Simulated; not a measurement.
Crystal: TaC.

```xyz
2
Lattice="0.0000 2.2230 2.2230 2.2230 0.0000 2.2230 2.2230 2.2230 0.0000" Properties=species:S:1:pos:R:3 pbc="T T T"
Ta    0.0000    0.0000    0.0000
C     2.2230    2.2230    2.2230
```

```yaml
Program: an electronic-structure code
Task: relaxation of cell and atoms
Functional: PBEsol
Dispersion: D3(BJ)
Potentials_or_basis: built-in PAW
Cutoff: "420 eV (not typed: the program's choice for these potentials)"
k_mesh: 10 × 10 × 10
Occupations: fermi-dirac, width 0.05 eV
Spin: no spin polarisation
```

At the start: volume 10.99 Å³/atom.

**Question.** Where does the relaxation end?

**Answer.** It ends after 7 steps and the volume is 10.72 Å³/atom (-2.4 %); space group Fm-3m (No. 225, to 0.05 Å).

The path:
| step | energy change (eV) | largest force (eV/Å) | volume (Å³) |
| --- | --- | --- | --- |
| 1 | 0.0000 | 0.0000 | 21.97 |
| 2 | -0.0105 | 0.0000 | 21.14 |
| 3 | -0.0149 | 0.0000 | 21.46 |
| 4 | -0.0149 | 0.0000 | 21.45 |
| 5 | -0.0140 | 0.0000 | 21.45 |
| 6 | -0.0140 | 0.0000 | 21.44 |
| 7 | -0.0140 | 0.0000 | 21.44 |

Final structure:
```yaml
crystal:
  lattice:
    - [0.00000, 2.20506, 2.20506]
    - [2.20506, 0.00000, 2.20506]
    - [2.20506, 2.20506, 0.00000]
  atoms:
    - { symbol: Ta, position: [0.00000, 0.00000, 0.00000] }
    - { symbol: C, position: [0.50000, 0.50000, 0.50000] }
```

Caveat: the plane-wave basis is chosen anew once the cell has moved, so the energies of steps on either side of that aren't comparable; the pressure holds a Pulay correction of +0.3 GPa for the finite cutoff; the PAW data sets come from PBE, with cores solved anew for the run's functional, which leaves a small shift of forces and pressure.

Time and hardware: the PBEsol+D3(BJ) cell relaxation behind this (2 atoms in its input) needed 4.2 s on 2 threads of Intel Xeon Platinum 8259CL (Skylake/Cascade Lake), with a peak memory of 0.34 GiB. Launch command: `dft run input.yaml --threads 2 --pin off --max-ram 5632MiB --backend cpu --events-out ev --progress --plain --runs-dir out`. The host was shared with other jobs. The program was a development build.
